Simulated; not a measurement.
# TaC: strain energy, fitted

TaC, Fm-3m, a = 4.475 Å. The program: PBE, PAW, 420 eV, Γ-centred 16×16×12 mesh on 4 atoms, Gaussian smearing 0.10 eV; no spin polarisation. Series: biaxial strain in the a-b plane, c and atoms relaxed; x is the strain in per cent. The axes a, b, c are those of the computed cell (3.165, 3.165, 4.475 Å), along [1 1 0], [-1 1 0], [0 0 1] of the cell named above. y is the free energy over the unstrained cell, V0 = 11.205 Å³/atom.

| x (%) | y (meV/atom) |
| --- | --- |
| -6.0 | ? |
| -4.0 | 104.54 |
| -2.0 | 24.20 |
| 0.0 | 0.00 |
| 2.0 | 20.94 |
| 4.0 | 76.84 |
| 6.0 | 161.60 |

**Question.** Fit y = c2 x² + c3 x³ to the other rows, turn c2 into a modulus, and predict the missing energy.

**Answer.** Least squares on the rows shown. y = 5.6983 x² − 0.20378 x³. In eV per unit strain² c2 is 56.98; M is the biaxial modulus (E = M V0 ε²): 56.98 × 160.2 / (11.205) = 815 GPa. At x = -6.0 the fit asked for gives 249.16 meV/atom. The run gave 254.39 meV/atom, so the fit is 5.23 meV/atom too low, 2.1 % of the span of the series, against an rms of 0.65 meV/atom on the fitted rows. The row lies outside the fitted range. With a term in x⁴ added, a fit to the same known rows predicts 254.76 meV/atom, so most of the miss is curvature that the known rows already hold.

Spin–orbit coupling is left out, which can shift energies with elements as heavy as these.

Wall-clock times with 4 atoms in the input, where recorded: PBE single point, 9.2 s on one thread of Intel Xeon Platinum 8488C (Sapphire Rapids); PBE cell relaxation (6 runs), 83 s to 1.9 min each on one thread of Arm Neoverse V2. Each time covers all that its run computed. The hosts were shared, so the times are rough. The program was a development build.
